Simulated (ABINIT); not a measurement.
Runs of ABINIT 10.8.3 (patched build) on SbAs. Symmetry: R3m, No. 160, trigonal system. The conventional cell has a = 4.065 Å, b = 4.065 Å, c = 11.150 Å, α = 90.00°, β = 90.00°, γ = 120.00°. Around Sb (site symmetry 3m) lie 3 As at 2.73 Å. As (site symmetry 3m) has 3 Sb at 2.73 Å as nearest neighbours. The cell is a database's computed one.

```csv
task,level,potentials or basis,k mesh,cutoff (eV),fine-grid cutoff,mesh quality,gap on the mesh (eV),pressure (GPa),largest force (eV/Å)
single point,LDA,JTH PAW LDA v2.0,10 × 10 × 10,408,816.342 eV,not flagged,none,-,0.01
band structure,PBEsol,JTH PAW PBE v2.0,8 × 8 × 8,408,816.342 eV,not flagged,none,-,(a)
band structure,BLYP,JTH PAW PBE v2.0,8 × 8 × 8,408,816.342 eV,not flagged,none,-,0.16
band structure,rPW86PBE,JTH PAW PBE v2.0,8 × 8 × 8,408,816.342 eV,not flagged,none,-,0.20
single point,r2SCAN,JTH PAW PBE v2.0,6 × 6 × 6,490,979.61 eV,not flagged,none,(b),0.10
band structure,revPBE,JTH PAW PBE v2.0,8 × 8 × 8,408,816.342 eV,not flagged,none,-,0.20
single point,LDA,JTH PAW LDA v2.0,5 × 5 × 5,408,816.342 eV,coarse,-,-,0.12
single point,LDA,JTH PAW LDA v2.0,3 × 3 × 3,408,816.342 eV,coarse,1.41,-,0.22
band structure,PW91,JTH PAW PBE v2.0,8 × 8 × 8,408,816.342 eV,not flagged,none,-,0.16
single point,PBEsol,JTH PAW PBE v2.0,5 × 5 × 5,408,816.342 eV,coarse,-,-,0.01
single point,r2SCAN,JTH PAW PBE v2.0,5 × 5 × 5,490,979.61 eV,coarse,-,-0.5,(c)
band structure,SOGGA,JTH PAW PBE v2.0,8 × 8 × 8,408,816.342 eV,not flagged,none,-,0.14
```

Alike in all rows: no spin polarisation; cell as given; smearing fermi-dirac 0.05 eV.

Task: Estimate the missing entries.

Result: (a) 0.11; (b) -0.4; (c) 0.17.

Caveats: some runs use coarse meshes; the PAW data sets were made with another functional, which shifts forces and pressure a little (some runs); spin-orbit coupling is left out, which moves the levels of the heavy elements (some runs); an odd mesh through Γ misses points on the zone boundary, where band edges often lie (some runs).

A k mesh can miss the band edges, and the runs leave out spin-orbit coupling on As, Sb.

A gap of «none» marks a metal or a gap under the smearing width.

Runs at the PBE level aren't shown here.

Time and hardware: 12 timed runs behind this (inputs of 2 atoms) needed 5.4 to 91 s of wall time each (median 60 s), on one thread of Arm Neoverse V1. Of these: LDA single point (3 runs), 5.4 to 79 s each; rPW86PBE band structure, 58 s; BLYP band structure, 58 s; revPBE band structure, 60 s; SOGGA band structure, 63 s; r2SCAN single point (2 runs), 61 to 91 s each. Launch command: `abinit run.abi > log 2>&1`. The times give a sense of scale, and aren't a controlled comparison. The hosts were shared with other jobs.
